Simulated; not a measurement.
Runs of the program on LuTe. It takes space group Fm-3m (No. 225, cubic). Conventional cell: a = 5.961 Å, b = 5.961 Å, c = 5.961 Å, α = 90.00°, β = 90.00°, γ = 90.00°. Lu (site symmetry m-3m) is surrounded by 6 Te at 2.98 Å. Te (site symmetry m-3m) is surrounded by 6 Lu at 2.98 Å.

| screening (1/Å) | gap on the mesh (eV) | pressure (GPa) |
| --- | --- | --- |
| 0.3 | none | 2.8 |
| 0.15 | none | 2.5 |
| 0.2 | none | (a) |
| 0.1 | none | 2.5 |
| 0.6 | none | 3.3 |
| 0.4 | none | 3.0 |

Alike in all rows: task single point; level HSE06 form with a typed share of exact exchange; potentials or basis built-in PAW; no spin polarisation; cell as given; k mesh 4 × 4 × 4; cutoff (eV) 420; smearing fermi-dirac 0.05 eV; the mesh is coarse, so values aren't converged.

Problem. Fill in the values left out.

Solution. (a) 2.6.

Caveats: all runs use coarse meshes; the PAW data sets come from PBE, with cores solved anew for the run's functional, which leaves a small shift of forces and pressure; the thresholds are loose for stress.

A k mesh can miss the band edges, and the runs leave out spin-orbit coupling on Lu, Te.

A gap of «none» marks a metal or a gap under the smearing width.

Cost: 6 timed runs behind this (inputs of 2 atoms) took 14 s of wall time each, on 2 threads of Arm Neoverse V2. Launch command: `dft run input.yaml --threads 2 --pin off --max-ram 5632MiB --backend cpu --events-out ev --progress --plain --runs-dir out`. The hosts were shared, and the program was a development build.
